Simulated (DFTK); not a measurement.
# Mo2N (I4_1/amd) in DFTK: reference runs

How does Mo2N come out in PBEsol? The cell is run as given.

Everything below comes from runs of DFTK 0.8.2. Logs are shortened: lines on timing, memory, paths and dates and some standing lists are left out, and cuts for length are marked.

**1. The crystal as given**

The structure is tetragonal, space group I4_1/amd (No. 141). Conventional cell: a = 4.200 Å, b = 4.200 Å, c = 8.000 Å, α = 90.00°, β = 90.00°, γ = 90.00°. Around Mo (site symmetry 2mm) lie 3 N at 2.06 to 2.10 Å. Around N (site symmetry -4m2) lie 6 Mo at 2.06 to 2.10 Å.

**2. Single point, PBEsol**

Contents of run.jl:

```julia
using DFTK
using PseudoPotentialData
using Unitful, UnitfulAtomic
using LinearAlgebra, Printf
include("save.jl")
disable_threading()

# lattice vectors are the columns
lattice = austrip(1u"Å") * [          -2.1            2.1            2.1;
                      2.1           -2.1            2.1;
                      4.0            4.0           -4.0]
symbols   = [:Mo, :Mo, :Mo, :Mo, :N, :N]
positions = [[0.742, 0.742, 0.0],
             [0.492, 0.992, 0.5],
             [0.008, 0.508, 0.5],
             [0.258, 0.258, 0.0],
             [0.75, 0.25, 0.5],
             [0.0, 0.0, 0.0]]
pseudopotentials = PseudoFamily("dojo.nc.sr.pbesol.v0_4_1.standard.upf")
elements = Dict(s => ElementPsp(s, pseudopotentials) for s in unique(symbols))
atoms    = [elements[s] for s in symbols]

build_model(lattice, positions; symmetries=true) =
    model_DFT(lattice, atoms, positions;
              functionals=PBEsol(),
              temperature=austrip(0.05u"eV"),
              smearing=Smearing.FermiDirac(),
              symmetries)
Ecut  = 42.0  # hartree
kgrid = [9, 9, 9]
tol   = 1e-6
to_GPa = ustrip(uconvert(u"GPa", 1u"hartree/bohr^3"))

model = build_model(lattice, positions)
basis = PlaneWaveBasis(model; Ecut, kgrid)
display(basis)
scfres = self_consistent_field(basis;
                               tol,
                               nbandsalg=AdaptiveBands(model; n_bands_converge=41))
display(scfres.energies)
@printf "Fermi level: %.6f eV\n" ustrip(auconvert(u"eV", something(scfres.εF, NaN)))
forces = compute_forces_cart(scfres)
println("Forces (eV/Å)")
for (s, f) in zip(symbols, forces)
    @printf "%-3s %12.6f %12.6f %12.6f\n" s ustrip.(auconvert.(u"eV/Å", f))...
end
stress = compute_stresses_cart(scfres)
println("Stress (GPa)")
display(round.(stress * to_GPa; digits=4))
println("Levels at the first k-point (eV): ", round.(ustrip.(auconvert.(u"eV", scfres.eigenvalues[1][1:scfres.n_bands_converge])); digits=4))
save_scf!(scfres; forces, stress)
```

Potentials or basis: dojo.nc.sr.pbesol.v0_4_1.standard.upf (PBEsol).

Started as:

```
> julia --threads=1 run.jl  # save.jl only writes the numbers to a file and isn't shown; printed stress counts tension as positive; times include loading and compiling
```

Standard output:

```text
PlaneWaveBasis discretization:

    Ecut                 : 42.0 Ha
    fft_size             : (64, 64, 64), 262144 total points
    kgrid                : MonkhorstPack([9, 9, 9])
    num.   red. kpoints  : 729
    num. irred. kpoints  : 75

    Discretized Model(gga_x_pbe_sol+gga_c_pbe_sol, 3D):
        lattice (in Bohr)    : [-3.96842  , 3.96842   , 3.96842   ]
                               [3.96842   , -3.96842  , 3.96842   ]
                               [7.5589    , 7.5589    , -7.5589   ]
        unit cell volume     : 476.16 Bohr³

        atoms                : Mo₄N₂
        pseudopot. family    : PseudoFamily("dojo.nc.sr.pbesol.v0_4_1.standard.upf")

        num. electrons       : 66
        spin polarization    : none
        temperature          : 0.0018375 Ha
        smearing             : DFTK.Smearing.FermiDirac()

        terms                : Kinetic()
                               AtomicLocal()
                               AtomicNonlocal()
                               Ewald(nothing)
                               PspCorrection()
                               Hartree()
                               Xc(gga_x_pbe_sol, gga_c_pbe_sol)
                               Entropy()
n     Energy            log10(ΔE)   log10(Δρ)   Diag   Δtime
---   ---------------   ---------   ---------   ----   ------
  1   -301.2852432907                   -0.22    7.3     141s
  2   -301.8375706893       -0.26       -0.75    3.3    87.6s
  3   -301.8613909089       -1.62       -1.07    4.1     108s
  4   -301.8669345007       -2.26       -1.66    2.3    83.1s
  5   -301.8671902026       -3.59       -2.21    1.2    66.4s
  6   -301.8672621348       -4.14       -2.70    3.5    88.8s
  7   -301.8672658944       -5.42       -3.18    2.1    70.0s
  8   -301.8672663925       -6.30       -3.82    3.2    77.7s
  9   -301.8672664214       -7.54       -4.21    4.2    88.6s
 10   -301.8672664239       -8.59       -4.66    2.5    74.0s
 11   -301.8672664244       -9.31       -5.26    3.1    82.9s
 12   -301.8672664245      -10.16       -5.60    3.8     102s
 13   -301.8672664245      -11.43       -5.97    1.5    65.5s
 14   -301.8672664245      -12.34       -6.60    2.7    77.9s
Energy breakdown (in Ha):
    Kinetic             103.4317735
    AtomicLocal         -176.8395578
    AtomicNonlocal      32.2726413
    Ewald               -261.8560374
    PspCorrection       10.3027044
    Hartree             38.0193396
    Xc                  -47.1968987
    Entropy             -0.0012313

    total               -301.867266424477
Fermi level: 17.336573 eV
Forces (eV/Å)
Mo      0.000000    -0.000000    -0.249064
Mo     -0.000000    -0.000000    -0.249064
Mo      0.000000     0.000000     0.249064
Mo      0.000000    -0.000000     0.249064
N      -0.000000     0.000000     0.000000
N       0.000000    -0.000000     0.000000
Stress (GPa)
3×3 StaticArraysCore.SMatrix{3, 3, Float64, 9} with indices SOneTo(3)×SOneTo(3):
 -1.7059   0.0      0.0
  0.0     -1.7059  -0.0
  0.0     -0.0     -2.0226
Levels at the first k-point (eV): [-44.3307, -44.1206, -44.1158, -44.0861, -18.9425, -18.6904, -18.6904, -18.6623, -18.6623, -18.4035, -18.3902, -18.1906, -18.1906, -17.9564, -17.7629, -17.7629, -0.3588, 0.1576, 10.3186, 11.3244, 11.3244, 11.4642, 11.7951, 11.8212, 11.8212, 12.0054, 12.7512, 15.1486, 15.1486, 15.7321, 16.4788, 16.4788, 16.6712, 16.6712, 17.0429, 17.5921, 19.1225, 19.5439, 19.9496, 20.0353, 20.2778]
```

It took 27 min on 1 thread of Intel Xeon Platinum 8259CL at 2.50GHz (Skylake/Cascade Lake), shared host; peak memory 5.1 GiB.

Results:

| Property | Result |
| --- | --- |
| Free energy | -8214.2268 eV |
| Pressure | 1.8 GPa |
| Largest force | 0.249 eV/Å |
| Band gap on the k mesh | none (metal or under the smearing width) |

Forces in eV/Å, atoms in the order of the input:
```
Mo   0.000  0.000 -0.249
Mo   0.000  0.000 -0.249
Mo   0.000  0.000  0.249
Mo   0.000  0.000  0.249
N    0.000  0.000  0.000
N    0.000  0.000  0.000
```

Stress tensor (GPa, compression positive):
```
1.71 0.00 0.00
0.00 1.71 0.00
0.00 0.00 2.02
```

Levels at points of the mesh, in eV from the Fermi level:
```csv
k point,band 31,band 32,band 33,band 34,band 35,band 36
"(0.00, 0.00, 0.00)",-0.86,-0.86,-0.67,-0.67,-0.29,0.26
```
